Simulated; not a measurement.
# YCu (P1): convergence with n extra bands

Aim: find how far n extra bands must go before the results for YCu settle, at PBE. This setting moves, with any that are tied to it; all else stays.

Program: an electronic-structure code. These are calculated values, not measurements. Logs are shortened: lines on timing, memory, paths and dates and some standing lists are left out, and cuts for length are marked.

### 1 The cell of the first run

The typed cell holds 2 atoms: a = 3.458 Å, b = 3.458 Å, c = 3.458 Å, α = 90.00°, β = 90.00°, γ = 90.00°.

The cell comes from a database or a generator and needn't be the stable form of this composition.

The cell isn't the ideal one: atoms moved at random, drawn with an rms of 0.05 Å.

### 2 With n extra bands 1

input.yaml reads:

```yaml
crystal:
  lattice:
    - [3.45811539, 0.0, 0.0]
    - [0.0, 3.45811539, 0.0]
    - [0.0, 0.0, 3.45811539]
  atoms:
    - { symbol: "Y", position: [0.008162, -0.008025, 0.014955] }
    - { symbol: Cu, position: [0.504432, 0.509776, 0.490623] }
hamiltonian:
  xc: pbe
  pseudopotentials: { kind: nc }
kpoints:
  mp_grid: { grid: [6, 6, 6] }
scf:
  occupations: { method: fermi_dirac, width: 0.1 }
  n_extra_bands: 1
output:
  forces: true
  stress: true
  eigenvalues: true
```

Potentials or basis: NC.

The run is started by

```sh
dft run input.yaml --threads 2 --pin off --max-ram 5632MiB --backend cpu --events-out ev --progress --plain --runs-dir out
```

Run time: 45 s. Hardware: 2 threads of Intel Xeon at 2.50GHz (Skylake/Cascade Lake), shared host; peak memory 0.5 GiB.

Results:

```
Free energy            : -6274.0745 eV
Pressure               : 1.9 GPa
Largest force          : 0.304 eV/Å
Band gap on the k mesh : none (metal or under the smearing width)
```

### 3 With n extra bands 2

Edit input.yaml of step 2 so:

```diff
@@ -15,3 +15,3 @@
   occupations: { method: fermi_dirac, width: 0.1 }
-  n_extra_bands: 1
+  n_extra_bands: 2
 output:
```

Potentials or basis: NC.

The run is started by

```sh
dft run input.yaml --threads 2 --pin off --max-ram 5632MiB --backend cpu --events-out ev --progress --plain --runs-dir out
```

Run time: 42 s. Hardware: 2 threads of Intel Xeon at 2.50GHz (Skylake/Cascade Lake), shared host; peak memory 0.49 GiB.

What came out:

- Free energy: -6274.0745 eV
- Pressure: 1.9 GPa
- Largest force: 0.304 eV/Å
- Band gap on the k mesh: none (metal or under the smearing width)

### 4 With n extra bands 4

Edit input.yaml of step 3 so:

```diff
@@ -15,3 +15,3 @@
   occupations: { method: fermi_dirac, width: 0.1 }
-  n_extra_bands: 2
+  n_extra_bands: 4
 output:
```

The run is started by

```sh
dft run input.yaml --threads 2 --pin off --max-ram 5632MiB --backend cpu --events-out ev --progress --plain --runs-dir out
```

Run time: 43 s. Hardware: 2 threads of Intel Xeon at 2.50GHz (Skylake/Cascade Lake), shared host; peak memory 0.51 GiB.

Results:

```yaml
Free_energy: -6274.0745 eV
Pressure: 1.9 GPa
Largest_force: 0.304 eV/Å
Band_gap_on_the_k_mesh: none (metal or under the smearing width)
```

### 5 With n extra bands 8

Edit input.yaml of step 4 so:

```diff
@@ -15,3 +15,3 @@
   occupations: { method: fermi_dirac, width: 0.1 }
-  n_extra_bands: 4
+  n_extra_bands: 8
 output:
```

The run is started by

```sh
dft run input.yaml --threads 2 --pin off --max-ram 5632MiB --backend cpu --events-out ev --progress --plain --runs-dir out
```

Run time: 49 s. Hardware: 2 threads of Intel Xeon at 2.50GHz (Skylake/Cascade Lake), shared host; peak memory 0.55 GiB.

It converged, with:

```yaml
Free_energy: -6274.0745 eV
Pressure: 1.9 GPa
Largest_force: 0.304 eV/Å
Band_gap_on_the_k_mesh: none (metal or under the smearing width)
```

### 6 With n extra bands 16

Edit input.yaml of step 5 so:

```diff
@@ -15,3 +15,3 @@
   occupations: { method: fermi_dirac, width: 0.1 }
-  n_extra_bands: 8
+  n_extra_bands: 16
 output:
```

Potentials or basis: NC.

The run is started by

```sh
dft run input.yaml --threads 2 --pin off --max-ram 5632MiB --backend cpu --events-out ev --progress --plain --runs-dir out
```

It took 57 s on 2 threads of Intel Xeon at 2.50GHz (Skylake/Cascade Lake), shared host; peak memory 0.61 GiB.

The run converged. Its results:

```
Free energy            : -6274.0745 eV
Pressure               : 1.9 GPa
Largest force          : 0.304 eV/Å
Band gap on the k mesh : none (metal or under the smearing width)
```

### 7 With n extra bands 32

Edit input.yaml of step 6 so:

```diff
@@ -15,3 +15,3 @@
   occupations: { method: fermi_dirac, width: 0.1 }
-  n_extra_bands: 16
+  n_extra_bands: 32
 output:
```

Potentials or basis: NC.

The run is started by

```sh
dft run input.yaml --threads 2 --pin off --max-ram 5632MiB --backend cpu --events-out ev --progress --plain --runs-dir out
```

What it wrote:

```text
Warning: RAYON_NUM_THREADS=2 ignored (pool sized by the plan → 2); use --threads N
scf.n_extra_bands = 32 over 15 filled bands (N_el = 30.0): the run solves 47 bands
Engine: dft, x86_64-unknown-linux-gnu
Pseudopotentials: kind: nc
Pseudopotential: Y, nc, valence charge 11, recommended cutoff 979.609905 eV (normal), Y.nc.paw
Pseudopotential: Cu, nc, valence charge 19, recommended cutoff 1251.723767 eV (normal), Cu.nc.paw
Functional definition: PBE
  parameter kappa = 0.804
  parameter beta = 0.06672455060314922
  exchange = pbe_x(kappa = kappa, mu = beta*pi^2/3)
  correlation = pbe_c(beta = beta)
Crystal: 2 atoms, lattice volume = 41.354 Å³
Basis set: ecut = 1251.723767 eV, 4139 PW (Γ), exchange–correlation on 80×80×80 points (8 copies of the dense FFT grid, shifted against one another)
Bands: 47, of which v1, the nominal top of the filled ones, is band 15 counted from 1 (14 counted from 0)
Symmetry: 1 space group operations
Space group: P1 (ITA 1), of the structure as read, at distance tolerance 3.5e-5 Å
k-points: 112 of 216 (time reversal used)
Non-local potential: Y, projectors of the file, l = 0: 2, l = 1: 2, l = 2: 2
[... 18 lines left out ...]
SCF 1 converged in 12 iterations: F = -6274.074503 eV  dr2 = 1.01e-8
SCF converged after 12 iterations
Free energy (F): -6274.074503 eV
Harris-Foulkes:  -6274.074503 eV  (|F-HF|=9.38e-9)
Internal energy: -6274.039528 eV  (E = F + TS)
E sigma→0 (E₀):  -6274.057016 eV
Entropy (-TS):   -0.034974 eV (-17.487 meV/atom)
Fermi energy:    12.701105 eV
--- Per-component energies (eV) ---
  E_band       = -524.486063
  E_kinetic    = 2681.811469
  E_local      = -6046.863799  (includes V_loc(G=0)·N_el)
  E_nonlocal   = -716.292484
  E_hartree    = 2202.194161
  E_xc         = -851.356950
  E_vxc        = -847.538167  (∫ρ·V_xc dr)
  E_ewald      = -3543.531927
  E_smearing   = -0.034974  (= −TS)
  E_closure    = 0.000000  (closes the sum)
  Σ components = -6274.074503   (vs F -6274.074503, Δ=0.00e0)
--- Forces (eV/Å), atoms counted from 1 ---
  atom   1  Y     -0.03776301     0.17904511    -0.24330708
  atom   2  Cu     0.03775786    -0.17901563     0.24326682
  max |Σ_I F_I| component: 4.03e-5 eV/Å
--- Stress (GPa, compression-positive) ---
        1.920217      -0.030001       0.040711
       -0.030001       1.880608      -0.192736
        0.040711      -0.192736       1.845531
  P = ⅓ Tr σ = 1.8821 GPa (18.821 kbar)
--- Band table (eV; the first three rows and the last of 112) ---
  k-point 0: bands = ["-100.0625", "-57.4316", "-57.4307", "-57.4276", "-29.8834", "-9.7020", "-9.7008", "-9.7004", "6.2498", "9.1615", "9.1718", "9.9018", "9.9115", "9.9117", "13.2306", "13.2535", "17.5134", "17.5191", "17.5271", "18.8048", "18.8205", "18.8353", "24.4186", "26.3605", "26.3724", "27.6079", "27.6155", "27.6344", "35.2096", "35.2256", "35.2838", "35.8163", "36.4220", "36.4334", "36.4436", "36.9705", "36.9819", "42.3370", "42.3878", "42.3892", "44.0855", "50.7524", "50.7831", "50.7856", "50.8033", "53.4413", "53.4704"]
  k-point 1: bands = ["-100.0625", "-57.4316", "-57.4307", "-57.4278", "-29.8745", "-9.8198", "-9.6913", "-9.6909", "6.7007", "9.2543", "9.3017", "9.8921", "9.8962", "9.9252", "13.1805", "13.2274", "16.1932", "16.2023", "17.5260", "17.8036", "20.4397", "20.4464", "24.2243", "25.1828", "27.7643", "28.1833", "28.1921", "30.1395", "32.0628", "32.5830", "32.6046", "33.6985", "36.4734", "37.4593", "39.1916", "39.4926", "39.5067", "42.4906", "42.4945", "43.7625", "45.4370", "47.2147", "47.2302", "50.6901", "51.3048", "52.1578", "53.0501"]
  k-point 2: bands = ["-100.0625", "-57.4318", "-57.4307", "-57.4280", "-29.8565", "-10.0482", "-9.6716", "-9.6712", "7.9026", "9.4523", "9.5423", "9.8664", "9.8677", "9.9630", "12.0957", "13.1700", "14.9702", "14.9814", "17.5192", "17.8939", "22.3619", "22.6877", "22.7484", "24.8702", "27.6717", "27.6847", "28.1135", "31.8677", "32.1356", "32.4336", "32.5395", "32.5581", "35.2333", "39.4543", "40.1650", "40.1792", "42.2645", "42.2718", "42.3789", "42.6504", "46.0628", "46.1498", "46.1753", "48.8223", "50.3574", "50.6336", "52.8192"]
  k-point 111: bands = ["-100.0624", "-57.4324", "-57.4315", "-57.4285", "-29.7799", "-10.0297", "-10.0287", "-10.0280", "9.6673", "9.6680", "9.6686", "10.2112", "10.2133", "11.0773", "11.0865", "11.0913", "14.3436", "18.9716", "18.9728", "19.1687", "19.1808", "19.2032", "23.8549", "23.8777", "23.8990", "24.1778", "34.9147", "34.9257", "34.9400", "35.7637", "35.7747", "35.7965", "37.8108", "37.8297", "37.8431", "38.3326", "38.5099", "38.5206", "40.6362", "40.6481", "40.9167", "48.1818", "48.1933", "48.2853", "50.0403", "50.1393", "50.1502"]
```

Run time: 79 s. Hardware: 2 threads of Intel Xeon at 2.50GHz (Skylake/Cascade Lake), shared host; peak memory 0.75 GiB.

Results:

- Free energy: -6274.0745 eV
- Pressure: 1.9 GPa
- Largest force: 0.304 eV/Å
- Band gap on the k mesh: none (metal or under the smearing width)

### 8 Summary

```csv
n extra bands,"energy less the tightest run, at zero smearing (meV/atom)",SCF cycles,CPU time (s),peak memory (GiB)
1,0.00,12,89,0.5
2,0.00,12,82,0.49
4,0.00,12,84,0.51
8,0.00,12,97,0.55
16,0.00,12,110,0.61
32,0.00,12,160,0.75
```

Against the tightest run, the energy stays within 1 meV/atom from 1 on. The tightest run that finished is the yardstick and may itself not be fully converged.
